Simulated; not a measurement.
This is a one-shot G0W0 calculation with a plane-wave code on a 4-atom cell of BN (P6_3/mmc) from a materials database; the level of theory is G0W0@PBE with 280 empty bands, a screening cutoff of 220 eV and a 9×9×4 mesh. The geometry is the r2SCAN+rVV10 minimum.

Input (YAML):
```yaml
crystal:
  lattice:
    - [2.4991928495, 0.0, 0.0]
    - [-1.2495964247, 2.1643644966, 0.0]
    - [0.0, 0.0, 7.0040541075]
  atoms:
    - { symbol: B, position: [0.6666666667, 0.3333333333, 0.75] }
    - { symbol: B, position: [0.3333333333, 0.6666666667, 0.25] }
    - { symbol: "N", position: [0.0, 0.0, 0.75] }
    - { symbol: "N", position: [0.0, 0.0, 0.25] }
kpoints:
  mp_grid: { grid: [9, 9, 4] }
hamiltonian:
  xc: pbe
scf:
  occupations: { method: fixed }
gw:
  n_empty_bands: 280
  ecut_chi: 220
  qp_bands: [v2, c2]
  qp_kpoints: band_edges
  screening: { model: contour_deformation }
```

It took 33 s on 1 × NVIDIA H100 80GB HBM3 with 4 threads of AMD EPYC 7R13 Processor (Zen 3), with other jobs on the host, load about 2.0 per core; peak host memory 2 GiB.

Output, abridged:
```
Pseudopotential: B, paw, valence charge 3, recommended cutoff 420 eV (normal)
Pseudopotential: N, paw, valence charge 5, recommended cutoff 420 eV (normal)
Functional definition: PBE
Crystal: 4 atoms, lattice volume = 37.886 Å³
Basis set: ecut = 420 eV, 713 PW (Γ)
Bands: 12, of which v1, the nominal top of the filled ones, is band 8 counted from 1 (7 counted from 0)
Symmetry: 24 space group operations
Space group: P63/mmc (ITA 194)
k-points: 36 of 324
preconditioner: auto → none  [insulator: Δε(μ)=3.648 eV  ℏωp=24.1 eV]
SCF 1 converged in 6 iterations: F = -1084.797347 eV  dr2 = 1.86e-10
Free energy (F): -1084.797347 eV
Fermi energy:    4.636947 eV
--- G₀W₀: contour deformation, 6 samples at zero and on the imaginary axis and 2 off it, 324 q-points, 280 empty bands' worth ---
    ik  band        ε_KS         Σx   Σc(E_QP)       V_xc       Z   E_QP_lin       E_QP  E_QP is
     0     7      2.9403   -23.6673     3.0419   -19.2265  0.7929     1.5191     1.5415  root
     0     8      2.9403   -23.6673     3.0419   -19.2265  0.7929     1.5191     1.5415  root
     0     9      9.1970    -4.4570    -3.8412    -8.4422  0.8421     9.3412     9.3410  root
     0    10     13.8679    -7.1082    -5.2639   -13.0863  0.7651    14.5943    14.5821  root
     2     7      2.9305   -23.6586     3.0425   -19.2164  0.7928     1.5085     1.5309  root
     2     8      2.9305   -23.6586     3.0425   -19.2164  0.7928     1.5085     1.5309  root
     2     9     11.2618    -5.6733    -4.2932   -10.3551  0.8196    11.6522    11.6505  root
     2    10     11.2618    -5.6733    -4.2932   -10.3551  0.8196    11.6522    11.6505  root
     3     7      2.4752   -23.5318     3.1457   -18.9649  0.7900     1.0294     1.0541  root
     3     8      2.4987   -23.5583     3.1428   -18.9978  0.7900     1.0566     1.0810  root
     3     9      9.6247    -4.4352    -3.8707    -8.4639  0.8407     9.7829     9.7826  root
     3    10     13.7546    -7.4621    -5.3473   -13.5728  0.7588    14.5322    14.5181  root
     5     7      2.4868   -23.5452     3.1443   -18.9814  0.7900     1.0430     1.0675  root
     5     8      2.4868   -23.5452     3.1443   -18.9814  0.7900     1.0430     1.0675  root
     5     9     11.5823    -5.7444    -4.3342   -10.4912  0.8166    11.9969    11.9949  root
     5    10     11.5823    -5.7444    -4.3342   -10.4912  0.8166    11.9969    11.9949  root
    12     7      2.5995   -19.1805     2.7217   -15.1915  0.7710     1.3058     1.3322  root
    12     8      3.5586   -20.1618     2.4654   -16.5703  0.7754     2.4159     2.4326  root
    12     9      8.6078    -6.6754    -4.1336   -11.4161  0.8168     9.2184     9.2149  root
    12    10     10.4217    -6.9788    -5.0285   -12.9152  0.7929    11.3416    11.3295  root
    13     7      2.7292   -19.3018     2.6871   -15.3640  0.7718     1.4537     1.4785  root
    13     8      3.4065   -19.9906     2.5068   -16.3317  0.7750     2.2365     2.2545  root
    13     9      8.8100    -6.6629    -4.2185   -11.5166  0.8151     9.4492     9.4452  root
    13    10     10.0577    -6.8354    -4.8074   -12.4765  0.7997    10.9004    10.8914  root
    14     7      3.0566   -19.6218     2.6002   -15.8157  0.7736     1.8294     1.8508  root
    14     8      3.0566   -19.6218     2.6002   -15.8157  0.7736     1.8294     1.8508  root
    14     9      9.3625    -6.6908    -4.4598   -11.8673  0.8094    10.0848    10.0792  root
    14    10      9.3625    -6.6908    -4.4598   -11.8673  0.8094    10.0848    10.0792  root
    24     7      3.1003   -19.6426     2.6218   -15.7877  0.7743     1.8450     1.8673  root
    24     8      3.9396   -20.3424     2.3538   -16.8986  0.7778     2.8351     2.8496  root
    24     9      8.3013    -6.3103    -4.1290   -11.0287  0.8197     8.8939     8.8908  root
    24    10     10.0101    -6.7750    -4.9477   -12.6067  0.7974    10.9044    10.8941  root
    25     7      3.2152   -19.7347     2.5869   -15.9323  0.7749     1.9786     1.9997  root
    25     8      3.8078   -20.2306     2.3987   -16.7169  0.7774     2.6773     2.6929  root
    25     9      8.5030    -6.3164    -4.2144   -11.1506  0.8179     9.1264     9.1228  root
    25    10      9.6937    -6.6230    -4.7683   -12.2117  0.8029    10.5221    10.5140  root
  […]
```

The points are ik 0 = (0, 0, 0) (Γ), ik 2 = (0, 0, -1/2), ik 3 = (0, 0.111, 0), ik 5 = (0, 0.111, -1/2), ik 12 = (0, 0.444, 0), ik 13 = (0, 0.444, 1/4), ik 14 = (0, 0.444, -1/2), ik 24 = (0.111, 0.444, 0), ik 25 = (0.111, 0.444, 1/4), ik 26 = (0.111, 0.444, -1/2), ik 30 = (0.222, 1/3, 0), ik 31 = (0.222, 1/3, 1/4); band 8 is the last filled one.

The quasiparticle gap on this mesh is 5.27 eV (k = (1/3, 1/3, 0) to k = (0.111, 0.444, 0)), against 3.66 eV from PBE: +1.61 eV. Renormalisation factors Z lie between 0.76 and 0.84. The G0W0 figures hold for the stated bands, cutoff and mesh and aren't extrapolated.

Calculated for a static, non-magnetic cell.
